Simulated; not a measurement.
# MgSe: energy and pressure over a range of volumes, part 2 of 3

How stiff is MgSe, and at what volume does the pressure vanish? The cell is scaled evenly, atoms carried along, and solved with LAPW, PAW and all-electron datasets made for the crystal.

DFT PBE; a Materials Project cell. «Crystal datasets» are all-electron PAW datasets made for this crystal. Earlier steps stand in the parts before.

**6. Volume × 0.99, PAW**

Input file input.yaml:

```yaml
crystal:
  lattice:
    - [4.2073484884, 0.0, 0.0]
    - [-2.1036742442, 3.6436706736, 0.0]
    - [0.0, 0.0, 6.7939192723]
  atoms:
    - { symbol: Mg, position: [0.6666666667, 0.3333333333, 0.49831224] }
    - { symbol: Mg, position: [0.3333333333, 0.6666666667, 0.99831224] }
    - { symbol: Se, position: [0.6666666667, 0.3333333333, 0.87668776] }
    - { symbol: Se, position: [0.3333333333, 0.6666666667, 0.37668776] }
kpoints:
  mp_grid: { grid: [7, 7, 4] }
scf:
  occupations: { method: fermi_dirac, width: 0.01 }
hamiltonian:
  xc: pbe
  pseudopotentials: { kind: paw }
output:
  forces: true
  stress: true
  eigenvalues: true
  efg: { contact_densities: true }
```

Started as:

```
> dft run input.yaml --threads 1 --pin off --max-ram 6144MiB --backend cpu --events-out ev --progress --plain --runs-dir out
```

The program printed:

```text
Engine: dft
Pseudopotentials: kind: paw
Pseudopotential: Mg, paw, valence charge 10, recommended cutoff 420 eV (normal)
Pseudopotential: Se, paw, valence charge 16, recommended cutoff 420 eV (normal)
Functional definition: PBE
  parameter kappa = 0.804
  parameter beta = 0.06672455060314922
  exchange = pbe_x(kappa = kappa, mu = beta*pi^2/3)
  correlation = pbe_c(beta = beta)
Crystal: 4 atoms, lattice volume = 104.152 Å³
Basis set: ecut = 420 eV, 1997 PW (Γ), exchange–correlation on 60×60×96 points (8 copies of the dense FFT grid, shifted against one another)
Bands: 32, of which v1, the nominal top of the filled ones, is band 26 counted from 1 (25 counted from 0)
Symmetry: 12 space group operations
Space group: P63mc (ITA 186), of the structure as read, at distance tolerance 4.7e-5 Å
k-points: 24 of 196 (time reversal used)
Non-local potential: Mg, projectors of the file, l = 0: 3, l = 1: 2, l = 2: 1
Non-local potential: Se, projectors of the file, l = 0: 2, l = 1: 2, l = 2: 3, l = 3: 1
PAW form: soft (Blöchl's): semilocal exchange-correlation on the pseudo side does not see the compensation charge
PAW one-centre angular grid: Mg, 110 points (default); XC on 64 Gauss nodes
PAW one-centre angular grid: Se, 590 points (default); XC on 64 Gauss nodes
Initial density: superposition of atomic densities (neutral atoms: chi_scale 0, normalization atom), corrected by the library's trained network
Initial wavefunctions: pseudopotential atomic-orbital guess
Functional: x = pbe(κ = 0.804, μ = 0.2195149727645171), c = pbe(β = 0.06672455060314922)
SCF iter   1: F=—  HF=-14790.788896 eV  |F-HF|=—  |Δ(HF+E_count)|=         —  Δρ=5.82e-4  dr2=4.63e-4  ethr=1.77e-3  ⟨swp⟩=6.7  Hψ=3327  notcnv=0
preconditioner: auto → Resta (q_TF=auto, 2.430 Å⁻¹)  ε∞=3.1  [insulator: Δε(μ)=2.704 eV  Ē_g=10.063 eV  σ=0.010 eV  W_gap=1.00  n_scr=22 (ndim 8)  ℏωp=14.6 eV  f_vac=0.114  D(μ)=0.00/eV (n_scr^D=0)  ε∞_Penn≈3.1]
SCF iter   2: F=—  HF=-14790.787796 eV  |F-HF|=—  |Δ(HF+E_count)|=   1.10e-3  Δρ=3.54e-4  dr2=1.87e-4  ethr=8.90e-7  ⟨swp⟩=2.6  Hψ=1721  notcnv=0  defer=42
SCF iter   3: F=—  HF=-14790.787753 eV  |F-HF|=—  |Δ(HF+E_count)|=   4.34e-5  Δρ=1.69e-4  dr2=3.22e-5  ethr=3.60e-7  ⟨swp⟩=3.0  Hψ=1404  notcnv=0  defer=18
automatic band count: iteration 3 solves 31 bands in place of 32: the levels show a gap, and the empty bands left out lie too high to hold charge; the band table lists the bands solved (type scf.n_extra_bands for more)
SCF iter   4: F=—  HF=-14790.787780 eV  |F-HF|=—  |Δ(HF+E_count)|=   2.71e-5  Δρ=5.91e-5  dr2=3.09e-6  ethr=6.19e-8  ⟨swp⟩=3.0  Hψ=1376  notcnv=0  defer=18
SCF iter   5: F=—  HF=-14790.787783 eV  |F-HF|=—  |Δ(HF+E_count)|=   3.56e-6  Δρ=2.60e-5  dr2=6.37e-7  ethr=5.94e-9  ⟨swp⟩=2.8  Hψ=1330  notcnv=0  defer=18
SCF iter   6: F=-14790.787784 eV  HF=-14790.787783 eV  |F-HF|=1.83e-8  |Δ(HF+E_count)|=   2.23e-7  Δρ=4.20e-6  dr2=1.31e-8  ethr=1.92e-10  ⟨swp⟩=5.5  Hψ=3661  notcnv=0
SCF 1 converged in 6 iterations: F = -14790.787784 eV  dr2 = 1.31e-8
SCF converged after 6 iterations
Free energy (F): -14790.787784 eV
Harris-Foulkes:  -14790.787783 eV  (|F-HF|=1.83e-8)
Internal energy: -14790.787784 eV  (E = F + TS)
E sigma→0 (E₀):  -14790.787784 eV
Fermi energy:    5.670376 eV
--- Per-component energies (eV) ---
  E_band       = -1541.291175
  E_kinetic    = 392.053091
  E_local      = -8807.033606  (includes V_loc(G=0)·N_el)
  E_nonlocal   = -1002.603736
  E_hartree    = 3882.953908
  E_xc         = -268.452704
  E_vxc        = -273.837387  (∫ρ·V_xc dr)
  E_paw        = -4406.253076  (= ΣΔE_a)
  E_vpaw       = 384.224541  (= ΣTr[D̂ρ^β])
  E_aug_tail   = -0.001180  (compensation charges beyond the density's cutoff)
  E_ewald      = -4581.450482
  E_smearing   = -0.000000  (= −TS)
  E_closure    = 0.000000  (closes the sum)
  Σ components = -14790.787784   (vs F -14790.787784, Δ=0.00e0)
--- Forces (eV/Å), atoms counted from 1 ---
  atom   1  Mg     0.00000000     0.00000000    -0.01199755
  atom   2  Mg     0.00000000    -0.00000000    -0.01199755
  atom   3  Se     0.00000000     0.00000000     0.01194456
  atom   4  Se     0.00000000    -0.00000000     0.01194456
  max |Σ_I F_I| component: 1.06e-4 eV/Å
--- Stress (GPa, compression-positive) ---
        1.644934       0.000000       0.000000
        0.000000       1.644934       0.000000
        0.000000       0.000000       1.605922
  P = ⅓ Tr σ = 1.6319 GPa (16.319 kbar)
--- PAW observables at the nuclei: V_zz in 10²¹ V/m², potentials from the cell's mean, atoms counted from 1 ---
  atom   1  Mg V_zz =    +0.077743   η = 0.0000   by run symmetry: allowed
            electrostatic potential = -1099.196359 V   contact ρ = 7798.321959 e/Å³
  atom   2  Mg V_zz =    +0.077743   η = 0.0000   by run symmetry: allowed
            electrostatic potential = -1099.196359 V   contact ρ = 7798.321959 e/Å³
  atom   3  Se V_zz =    -0.089361   η = 0.0000   by run symmetry: allowed
            electrostatic potential = -4707.314692 V   contact ρ = 262867.266792 e/Å³
  atom   4  Se V_zz =    -0.089361   η = 0.0000   by run symmetry: allowed
            electrostatic potential = -4707.314692 V   contact ρ = 262867.266792 e/Å³
--- Band table (eV; the first three rows and the last of 24) ---
  k-point 0: bands = ["-70.0989", "-70.0988", "-41.2543", "-41.2543", "-41.2542", "-41.2542", "-41.2540", "-41.2536", "-41.2496", "-41.2496", "-41.2495", "-41.2495", "-36.8558", "-36.8539", "-36.8527", "-36.8527", "-36.8523", "-36.8523", "-7.3893", "-6.7941", "1.0355", "3.8124", "3.8124", "4.2540", "4.2540", "4.3153", "7.0254", "8.2795", "11.1507", "11.1507", "11.7111"]
  k-point 1: bands = ["-70.0989", "-70.0988", "-41.2543", "-41.2543", "-41.2542", "-41.2542", "-41.2540", "-41.2537", "-41.2496", "-41.2496", "-41.2495", "-41.2495", "-36.8556", "-36.8542", "-36.8526", "-36.8526", "-36.8524", "-36.8524", "-7.3117", "-6.8925", "1.3755", "3.5207", "3.8728", "3.8728", "4.1847", "4.1847", "7.7971", "8.4179", "11.1396", "11.1396", "11.3341"]
  k-point 2: bands = ["-70.0988", "-70.0988", "-41.2542", "-41.2542", "-41.2542", "-41.2542", "-41.2538", "-41.2538", "-41.2496", "-41.2496", "-41.2496", "-41.2496", "-36.8549", "-36.8549", "-36.8525", "-36.8525", "-36.8525", "-36.8525", "-7.1123", "-7.1123", "2.2936", "2.2936", "4.0243", "4.0243", "4.0243", "4.0243", "8.5418", "8.5418", "11.3387", "11.3387", "11.3396"]
  k-point 23: bands = ["-70.0988", "-70.0988", "-41.2541", "-41.2541", "-41.2540", "-41.2540", "-41.2538", "-41.2538", "-41.2496", "-41.2496", "-41.2495", "-41.2495", "-36.8550", "-36.8550", "-36.8535", "-36.8535", "-36.8532", "-36.8532", "-6.6894", "-6.6894", "1.4119", "1.4119", "2.4875", "2.4875", "3.7256", "3.7256", "9.2768", "9.2768", "10.4833", "10.4833", "11.9336"]
```

Run time: 6.1 s. Hardware: 1 thread of Intel Xeon Platinum 8488C (Sapphire Rapids), shared host; peak memory 0.41 GiB.

Result: pressure 1.63 GPa; gap on the k mesh 2.71 eV; largest force 0.012 eV/Å; Vzz Mg1 0.08 (η = 0.00), Se3 -0.09 (η = 0.00) (10²¹ V/m²).

**7. Volume × 0.99, crystal datasets**

Changes to input.yaml since step 6:

```diff
@@ -16,3 +16,3 @@
   xc: pbe
-  pseudopotentials: { kind: paw }
+  pseudopotentials: { kind: all_electron, datasets: crystal }
 output:
```

Started as:

```
> dft run input.yaml --threads 1 --pin off --max-ram 6144MiB --backend cpu --events-out ev --progress --plain --runs-dir out
```

The program printed:

```text
hamiltonian.pseudopotentials.datasets: crystal makes datasets for this crystal and solves the spheres of its atoms anew in each pass: cutoff 160.0 eV, the density's 800.0 eV; for an error of 0.50 meV an atom under PBE, 2.0 meV for the cell; an energy difference from a run of another recipe may be off by several times the error for the cell, under r2SCAN by more, where some 0.1 meV an atom stays at smaller errors; Mg in spheres of 1.191 Å, 2 of its electrons in bands, 8 on its site; Se in spheres of 1.371 Å, 6 of its electrons in bands, 10 on its site; only band paths and densities of states list, in semicore columns, the levels of the semicore shells that are solved separately: 2s of Mg, 2p of Mg, 3d of Se
Engine: dft
Pseudopotentials: kind: all_electron
Pseudopotential: Mg, paw, valence charge 10, recommended cutoff 160 eV (normal), Koelling and Harmon's equation, gaussian nucleus
Pseudopotential: Se, paw, valence charge 16, recommended cutoff 160 eV (normal), Koelling and Harmon's equation, gaussian nucleus
Functional definition: PBE
  parameter kappa = 0.804
  parameter beta = 0.06672455060314922
  exchange = pbe_x(kappa = kappa, mu = beta*pi^2/3)
  correlation = pbe_c(beta = beta)
Crystal: 4 atoms, lattice volume = 104.152 Å³
Basis set: ecut = 160 eV, 465 PW (Γ), exchange–correlation on 40×40×64 points (8 copies of the dense FFT grid, shifted against one another)
Bands: 12, of which v1, the nominal top of the filled ones, is band 8 counted from 1 (7 counted from 0)
Symmetry: 12 space group operations
Space group: P63mc (ITA 186), of the structure as read, at distance tolerance 4.7e-5 Å
k-points: 24 of 196 (time reversal used)
Non-local potential: Mg, projectors of the file, l = 0: 1, l = 1: 1
Non-local potential: Se, projectors of the file, l = 0: 2, l = 1: 1
PAW form: soft (Blöchl's): semilocal exchange-correlation on the pseudo side does not see the compensation charge
PAW one-centre angular grid: Mg, 110 points (default); XC on its mesh's 1967 points in the sphere
PAW one-centre angular grid: Se, 110 points (default); XC on its mesh's 1901 points in the sphere
Initial density: superposition of atomic densities (neutral atoms: chi_scale 0, normalization atom)
Initial wavefunctions: pseudopotential atomic-orbital guess
Functional: x = pbe(κ = 0.804, μ = 0.2195149727645171), c = pbe(β = 0.06672455060314922)
iter 1 solved again at ethr=1.51e-2 eV; its pass at ethr=1.00e-1 eV (dr2=2.41e0 eV) is discarded
SCF iter   1: F=—  HF=-143159.698933 eV  |F-HF|=—  |Δ(HF+E_count)|=         —  Δρ=3.36e-2  dr2=2.39e0  ethr=1.51e-2  ⟨swp⟩=2.5  Hψ=1826  notcnv=0
preconditioner: auto → Resta (q_TF=auto, 1.997 Å⁻¹)  ε∞=3.2  [insulator: Δε(μ)=3.162 eV  Ē_g=9.886 eV  σ=0.010 eV  W_gap=1.00  n_scr=22 (ndim 8)  ℏωp=14.6 eV  f_vac=0.000  D(μ)=0.00/eV (n_scr^D=0)  ε∞_Penn≈3.2]
SCF iter   2: F=—  HF=-143159.157530 eV  |F-HF|=—  |Δ(HF+E_count)|=   5.41e-1  Δρ=1.62e-2  dr2=4.48e-1  ethr=1.49e-2  ⟨swp⟩=2.0  Hψ=576  notcnv=0
iter 3 solved again at ethr=1.25e-4 eV; its pass at ethr=2.80e-3 eV (dr2=2.00e-2 eV) is discarded
SCF iter   3: F=—  HF=-143159.111135 eV  |F-HF|=—  |Δ(HF+E_count)|=   4.64e-2  Δρ=4.61e-3  dr2=2.01e-2  ethr=1.25e-4  ⟨swp⟩=3.3  Hψ=1545  notcnv=0  defer=6
SCF iter   4: F=—  HF=-143159.121834 eV  |F-HF|=—  |Δ(HF+E_count)|=   1.07e-2  Δρ=5.88e-4  dr2=5.11e-4  ethr=1.25e-4  ⟨swp⟩=3.2  Hψ=678  notcnv=0  defer=5
SCF iter   5: F=—  HF=-143159.124070 eV  |F-HF|=—  |Δ(HF+E_count)|=   2.24e-3  Δρ=2.27e-4  dr2=7.36e-5  ethr=3.19e-6  ⟨swp⟩=3.9  Hψ=998  notcnv=0  defer=8
SCF iter   6: F=—  HF=-143159.124131 eV  |F-HF|=—  |Δ(HF+E_count)|=   6.08e-5  Δρ=8.60e-5  dr2=1.33e-5  ethr=4.60e-7  ⟨swp⟩=3.2  Hψ=659  notcnv=0  defer=4
SCF iter   7: F=—  HF=-143159.124170 eV  |F-HF|=—  |Δ(HF+E_count)|=   3.90e-5  Δρ=1.28e-5  dr2=2.73e-7  ethr=8.28e-8  ⟨swp⟩=3.2  Hψ=716  notcnv=0  defer=4
SCF iter   8: F=-143159.124171 eV  HF=-143159.124171 eV  |F-HF|=1.20e-8  |Δ(HF+E_count)|=   7.99e-7  Δρ=2.73e-6  dr2=1.10e-8  ethr=1.71e-9  ⟨swp⟩=3.2  Hψ=637  notcnv=0  defer=4
SCF 1 converged in 8 iterations: F = -143159.124158 eV  dr2 = 1.10e-8
  Residual-converged pass: ⟨swp⟩=3.2  Hψ=642  notcnv=0  max |occ|·‖R‖ = 6.6e-6 eV (tolerance 6.7e-6 eV)  dr2=1.10e-8  dr2_onsite=1.39e-8  max |Δocc| = 0.0e0
SCF converged after 8 iterations
Free energy (F): -143159.124158 eV
Harris-Foulkes:  -143159.124158 eV  (|F-HF|=1.20e-8)
Internal energy: -143159.124158 eV  (E = F + TS)
E sigma→0 (E₀):  -143159.124158 eV
Past the cutoff: the bands carry plane waves up to 1.75 times it, of which those up to 1.5 times it add -0.000175 eV an atom, each by itself; the spheres take 0.000174 eV an atom off the energy for waves past 1.75 times it
By the cutoff:   a pressure is off by up to 0.006 GPa (1.2 times the spheres' own share and the shells' term, over an atom's volume, and 0.004 GPa: a bound that held against runs at twice the plane waves)
Past the cutoffs: a stress includes 0.0033 GPa for waves and charges beyond them, in addition to the slope of what the spheres take
In the spheres:  the bands' charges fall short by 7.1e-7 e at most (sound up to 1e-3), those of shells solved beside the bands by 2.5e-7 e (sound up to 5e-4)
Fermi energy:    5.830058 eV
--- Per-component energies (eV) ---
  The terms above E_closure are by the made datasets' own strengths, without shells solved beside the bands.
--- Forces (eV/Å), atoms counted from 1 ---
  atom   1  Mg     0.00000000     0.00000000    -0.01179584
  atom   2  Mg     0.00000000    -0.00000000    -0.01179584
  atom   3  Se     0.00000000     0.00000000     0.01178252
  atom   4  Se     0.00000000    -0.00000000     0.01178252
  max |Σ_I F_I| component: 2.66e-5 eV/Å
--- Stress (GPa, compression-positive) ---
        1.645995       0.000000       0.000000
        0.000000       1.645995       0.000000
        0.000000       0.000000       1.607891
  P = ⅓ Tr σ = 1.6333 GPa (16.333 kbar)
  It holds what live shells' own plane waves past their cutoff add
--- PAW observables at the nuclei: V_zz in 10²¹ V/m², potentials from the cell's mean, atoms counted from 1 ---
  atom   1  Mg V_zz =    +0.087074   η = 0.0000   by run symmetry: allowed
            electrostatic potential = -1099.174438 V   contact ρ = 7802.708788 e/Å³
  atom   2  Mg V_zz =    +0.087074   η = 0.0000   by run symmetry: allowed
            electrostatic potential = -1099.174438 V   contact ρ = 7802.708788 e/Å³
  atom   3  Se V_zz =    -0.092127   η = 0.0000   by run symmetry: allowed
            electrostatic potential = -4707.268920 V   contact ρ = 262937.749034 e/Å³
  atom   4  Se V_zz =    -0.092127   η = 0.0000   by run symmetry: allowed
            electrostatic potential = -4707.268920 V   contact ρ = 262937.749034 e/Å³
--- Band table (eV; the first three rows and the last of 24) ---
  k-point 0: bands = ["-7.2270", "-6.6327", "1.1964", "3.9740", "3.9740", "4.4160", "4.4160", "4.4773", "7.1827", "8.4372"]
  k-point 1: bands = ["-7.1495", "-6.7309", "1.5363", "3.6819", "4.0344", "4.0344", "4.3467", "4.3467", "7.9551", "8.5755"]
  k-point 2: bands = ["-6.9504", "-6.9504", "2.4544", "2.4544", "4.1861", "4.1861", "4.1861", "4.1861", "8.6995", "8.6995"]
  k-point 23: bands = ["-6.5282", "-6.5282", "1.5725", "1.5725", "2.6488", "2.6488", "3.8870", "3.8870", "9.4364", "9.4364"]
```

Run time: 8.8 s. Hardware: 1 thread of Intel Xeon Platinum 8488C (Sapphire Rapids), shared host; peak memory 0.54 GiB.

Read from it: pressure 1.63 GPa; gap on the k mesh 2.71 eV; largest force 0.012 eV/Å; Vzz Mg1 0.09 (η = 0.00), Se3 -0.09 (η = 0.00) (10²¹ V/m²).

**8. Volume × 1.02, LAPW**

Input file input.yaml:

```yaml
crystal:
  lattice:
    - [4.2494247646, 0.0, 0.0]
    - [-2.1247123823, 3.6801097976, 0.0]
    - [0.0, 0.0, 6.8618629723]
  atoms:
    - { symbol: Mg, position: [0.6666666667, 0.3333333333, 0.49831224] }
    - { symbol: Mg, position: [0.3333333333, 0.6666666667, 0.99831224] }
    - { symbol: Se, position: [0.6666666667, 0.3333333333, 0.87668776] }
    - { symbol: Se, position: [0.3333333333, 0.6666666667, 0.37668776] }
kpoints:
  mp_grid: { grid: [7, 7, 4] }
  band_path:
    path:
      - [0.0, 0.0, 0.0]
      - [0.5, 0.0, 0.0]
      - [0.3333333333, 0.3333333333, 0.0]
      - [0.0, 0.0, 0.0]
      - [0.0, 0.0, 0.5]
      - [0.5, 0.0, 0.5]
      - [0.3333333333, 0.3333333333, 0.5]
      - [0.0, 0.0, 0.5]
      - [0.5, 0.0, 0.5]
    npoints: 5
scf:
  occupations: { method: fermi_dirac, width: 0.01 }
hamiltonian:
  xc: pbe
  pseudopotentials: { kind: all_electron, lapw: { basis_error: 0.0005 } }
output:
  forces: true
  stress: true
  eigenvalues: true
```

Started as:

```
> dft run input.yaml --threads 1 --pin off --max-ram 6144MiB --backend cpu --events-out ev --progress --plain --runs-dir out
```

The program printed, shortened:

```text
LAPW: plane waves up to 7.961 Å⁻¹, error target 5.0e-4 eV per atom; small_component_spin mean_spin; Mg in spheres of 1.229 Å, 10 of its electrons in bands, Dirac shells []; Se in spheres of 1.362 Å, 24 of its electrons in bands, Dirac shells []
[...]
Pseudopotentials: kind: all_electron
Pseudopotential: Mg, LAPW, valence charge 10, Koelling and Harmon's equation, gaussian nucleus
[...]
  atom   1  Mg     0.00000000     0.00000000    -0.00871645
  atom   2  Mg     0.00000000     0.00000000    -0.00871645
  atom   3  Se     0.00000000     0.00000000     0.00863754
  atom   4  Se     0.00000000    -0.00000000     0.00863754
[...]
--- Stress (GPa, compression-positive) ---
        0.192203       0.000000      -0.000000
        0.000000       0.192203       0.000000
       -0.000000       0.000000       0.178613
  P = ⅓ Tr σ = 0.1877 GPa (1.877 kbar)
--- Band table (eV; the first three rows and the last of 24) ---
[...]
```

It took 35 s on 1 thread of Intel Xeon Platinum 8488C (Sapphire Rapids), shared host; peak memory 0.42 GiB.

Read from it: pressure 0.19 GPa; gap 2.58 eV, direct at Γ; largest force 0.009 eV/Å.

**9. Volume × 1.02, PAW**

Input file input.yaml:

```yaml
crystal:
  lattice:
    - [4.2494247646, 0.0, 0.0]
    - [-2.1247123823, 3.6801097976, 0.0]
    - [0.0, 0.0, 6.8618629723]
  atoms:
    - { symbol: Mg, position: [0.6666666667, 0.3333333333, 0.49831224] }
    - { symbol: Mg, position: [0.3333333333, 0.6666666667, 0.99831224] }
    - { symbol: Se, position: [0.6666666667, 0.3333333333, 0.87668776] }
    - { symbol: Se, position: [0.3333333333, 0.6666666667, 0.37668776] }
kpoints:
  mp_grid: { grid: [7, 7, 4] }
scf:
  occupations: { method: fermi_dirac, width: 0.01 }
hamiltonian:
  xc: pbe
  pseudopotentials: { kind: paw }
output:
  forces: true
  stress: true
  eigenvalues: true
  efg: { contact_densities: true }
```

Started as:

```
> dft run input.yaml --threads 1 --pin off --max-ram 6144MiB --backend cpu --events-out ev --progress --plain --runs-dir out
```

The program printed, shortened:

```text
[...]
Pseudopotentials: kind: paw
Pseudopotential: Mg, paw, valence charge 10, recommended cutoff 420 eV (normal)
Pseudopotential: Se, paw, valence charge 16, recommended cutoff 420 eV (normal)
Functional definition: PBE
[...]
Crystal: 4 atoms, lattice volume = 107.308 Å³
Basis set: ecut = 420 eV, 2093 PW (Γ), exchange–correlation on 60×60×96 points (8 copies of the dense FFT grid, shifted against one another)
[...]
            electrostatic potential = -1098.806987 V   contact ρ = 7798.243927 e/Å³
  atom   3  Se V_zz =    -0.110751   η = 0.0000   by run symmetry: allowed
            electrostatic potential = -4707.016968 V   contact ρ = 262867.869532 e/Å³
  atom   4  Se V_zz =    -0.110751   η = 0.0000   by run symmetry: allowed
            electrostatic potential = -4707.016968 V   contact ρ = 262867.869532 e/Å³
--- Band table (eV; the first three rows and the last of 24) ---
[...]
```

It took 6.6 s on 1 thread of Intel Xeon Platinum 8488C (Sapphire Rapids), shared host; peak memory 0.41 GiB.

Result: pressure 0.18 GPa; gap on the k mesh 2.58 eV; largest force 0.009 eV/Å; Vzz Mg1 0.08 (η = 0.00), Se3 -0.11 (η = 0.00) (10²¹ V/m²).

**10. Volume × 1.02, crystal datasets**

Changes to input.yaml since step 9:

```diff
@@ -16,3 +16,3 @@
   xc: pbe
-  pseudopotentials: { kind: paw }
+  pseudopotentials: { kind: all_electron, datasets: crystal }
 output:
```

Started as:

```
> dft run input.yaml --threads 1 --pin off --max-ram 6144MiB --backend cpu --events-out ev --progress --plain --runs-dir out
```

The program printed, shortened:

```text
[...]
Pseudopotentials: kind: all_electron
Pseudopotential: Mg, paw, valence charge 10, recommended cutoff 160 eV (normal), Koelling and Harmon's equation, gaussian nucleus
Pseudopotential: Se, paw, valence charge 16, recommended cutoff 160 eV (normal), Koelling and Harmon's equation, gaussian nucleus
Functional definition: PBE
[...]
Crystal: 4 atoms, lattice volume = 107.308 Å³
[...]
  atom   3  Se V_zz =    -0.114367   η = 0.0000   by run symmetry: allowed
            electrostatic potential = -4706.974626 V   contact ρ = 262938.352275 e/Å³
  atom   4  Se V_zz =    -0.114367   η = 0.0000   by run symmetry: allowed
            electrostatic potential = -4706.974626 V   contact ρ = 262938.352275 e/Å³
--- Band table (eV; the first three rows and the last of 24) ---
  k-point 0: bands = ["-7.4141", "-6.8606", "1.0200", "3.7070", "3.7070", "4.1346", "4.1346", "4.1935", "6.7694", "8.0649"]
[...]
```

It took 9.7 s on 1 thread of Intel Xeon Platinum 8488C (Sapphire Rapids), shared host; peak memory 0.56 GiB.

Read from it: pressure 0.18 GPa; gap on the k mesh 2.58 eV; largest force 0.009 eV/Å; Vzz Mg1 0.08 (η = 0.00), Se3 -0.11 (η = 0.00) (10²¹ V/m²).

(Part 2 of 3 ends here.)
